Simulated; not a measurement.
# NaGa4 (I4/mmm): electronic heat capacity and spin susceptibility from the density of states

The calculation used DFT PBE, scalar-relativistic, plane waves, PAW.

Cutoff 420 eV; k points 12×12×12 on the computed 5-atom cell (Γ-centred); Gaussian smearing, width 0.10 eV; no spin polarisation.

Relaxed cell: I4/mmm, a = 4.273 Å, b = 4.273 Å, c = 11.336 Å, α = 90.00°, β = 90.00°, γ = 90.00°, 5 atoms in the primitive cell. Whether it is the stable form of this composition wasn't checked.

The density of states at the Fermi level is 0.969 states/eV in the cell of 5 atoms (1 formula unit; both spins, tetrahedra on a 18×18×18 mesh).

**Question.** What Sommerfeld coefficient and Pauli susceptibility does this give?

**Answer.** Per formula unit N(E_F) = 0.969 states/eV. γ = (π²/3) k_B² N(E_F) N_A = 2.357 mJ/(mol K²) per state/eV, so γ = 2.3 mJ/(mol K²), a mole of formula units. χ_P = μ_B² N(E_F) N_A = 3.23×10⁻⁵ emu/mol per state/eV gives 3.1×10⁻⁵ emu/mol. This is the bare band result: a measured γ of the same phase is as a rule larger by a factor 1 + λ from phonons and spin fluctuations, the spin part of χ is larger by the Stoner factor, and a measured χ also holds orbital and core terms. N(E_F) at one energy is sensitive to the mesh where the density of states has sharp peaks.

The PBE single point behind this (5 atoms in its input) took 2.2 min on one thread (processor not recorded). The program was a development build.
